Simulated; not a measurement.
# Does relaxation matter for the field gradients of NaLaMgWO6?

Start: a structure deposited in the COD, atoms as given.

Space group C2/m (No. 12); a = 7.8074, b = 7.8158, c = 7.8977 Å, β = 90.14°.

| site | Wyckoff | site symmetry | x | y | z |
| --- | --- | --- | --- | --- | --- |
| Na | 4h | 2 | 0.5000 | 0.7430 | 0.5000 |
| La | 4g | 2 | 0.5000 | 0.7494 | 0.0000 |
| Mg | 4i | m | 0.7480 | 0.0000 | 0.7450 |
| W | 4i | m | 0.2489 | 0.0000 | 0.7331 |
| O9 | 4i | m | 0.7010 | 0.0000 | 0.4920 |
| O11 | 4i | m | 0.7860 | 0.0000 | 0.9980 |
| O13 | 4i | m | 0.4960 | 0.0000 | 0.7900 |
| O15 | 4i | m | 0.0050 | 0.0000 | 0.7060 |
| O17 | 8j | 1 | 0.2500 | 0.7590 | 0.7670 |

One atom of each set is listed; the run and its k-mesh use a cell of 20 atoms with edges of 5.52, 5.52, 7.90 Å.

Method: Kohn–Sham DFT, PBE, plane waves and PAW, scalar-relativistic, 420 eV cutoff, Γ-centred 4×4×3 k-points, Fermi–Dirac smearing 0.02 eV.

The largest force at the start is 1.2 eV/Å. Relaxing the ions at fixed cell moves them by 0.166 Å at most (atom 11, O) and 0.078 Å rms. End positions:

Na (0.5000, 0.7494, 0.5000)
La (0.5000, 0.7473, 0.0000)
Mg (0.7481, 0.0000, 0.7451)
W (0.2480, 0.0000, 0.7332)
O9 (0.6959, 0.0000, 0.4911)
O11 (0.8056, 0.0000, 0.0061)
O13 (0.4903, 0.0000, 0.8097)
O15 (0.0099, 0.0000, 0.7032)
O17 (0.2518, 0.7581, 0.7681)

| site | moved (Å) | first shell before | first shell after | V_zz before (10²¹ V/m²) | η before |
| --- | --- | --- | --- | --- | --- |
| Na | 0.050 | 12 O at 2.50–3.05 Å | 12 O at 2.49–3.13 Å | -0.82 | 0.43 |
| La | 0.017 | 12 O at 2.57–3.03 Å | 12 O at 2.46–3.10 Å | 5.82 | 0.91 |
| Mg | 0.001 | 6 O at 2.00–2.03 Å | 6 O at 2.03–2.11 Å | 0.36 | 0.69 |
| W | 0.007 | 6 O at 1.82–2.14 Å | 6 O at 1.83–2.10 Å | -13.88 | 0.87 |
| O9 | 0.041 | 1 W at 1.82 Å, 1 Mg at 2.03 Å, angle 157° | 1 W at 1.83 Å, 1 Mg at 2.05 Å, angle 155°; also 2 Na at 2.49 Å | -1.01 | 0.89 |
| O11 | 0.166 | 1 Mg at 2.02 Å, 1 W at 2.14 Å, angle 164°; also 2 La at 2.57 Å | 1 W at 2.10 Å, 1 Mg at 2.11 Å, 2 La at 2.46 Å | -1.60 | 0.92 |
| O13 | 0.162 | 1 W at 1.98 Å, 1 Mg at 2.00 Å, angle 157° | 1 W at 1.98 Å, 1 Mg at 2.08 Å, angle 148°; also 2 La at 2.48 Å | 1.19 | 0.89 |
| O15 | 0.044 | 1 W at 1.92 Å, 1 Mg at 2.03 Å, angle 165°; also 2 Na at 2.50 Å | 1 W at 1.87 Å, 1 Mg at 2.07 Å, angle 164°; also 2 Na at 2.53 Å | 1.08 | 0.16 |
| O17 | 0.018 | 1 W at 1.90 Å, 1 Mg at 2.03 Å, angle 167° | 1 W at 1.91 Å, 1 Mg at 2.03 Å, angle 166° | -1.32 | 0.65 |

Question: What are V_zz and η after the relaxation?

Answer: 

```csv
site,V_zz after,η after,change of V_zz
Na,-0.91,0.08,-0.09
La,-14.77,0.40,–
Mg,-0.43,0.05,-0.79
W,8.84,0.42,–
O9,-1.06,0.91,-0.05
O11,2.28,0.16,–
O13,1.89,0.49,+0.70
O15,-0.85,0.51,–
O17,1.33,0.70,–
```

The largest change of V_zz along a kept axis is on Mg, from 0.36 to -0.43. The whole tensor moves most on La, by 9.22 along its most changed direction. In per cent, |V_zz| changes by +11 on Na, +4 to +59 on O (all sites that start above 0.5, bar those whose gradient vanishes or changes sign or whose main axis turns by over 40°). Where |V_zz| stays above 0.1 and the axes keep their order, η moves most on Mg, from 0.69 to 0.05. V_zz changes sign on Mg (same axis). On W, La, O11, O17, O15 the largest principal value lies along another axis in the second run, so the two V_zz can't be compared directly.

Without spin–orbit coupling the gradients at and beside W can be off by some per cent, at some sites by more.
After: At this cell the principal stresses reach 5 GPa in size with PBE, which can matter for small gradients.

Run times: of two timed runs behind this (inputs of 20 atoms), the shorter took 14 s of wall time and the longer 57 s, on one thread of AMD EPYC 9R45 (Zen 5). Launch command: `dft run input.yaml --threads 1 --pin off --max-ram 3072MiB --backend cpu --events-out ev --progress --plain --runs-dir out`. The hosts were shared with other jobs. The program was a development build.
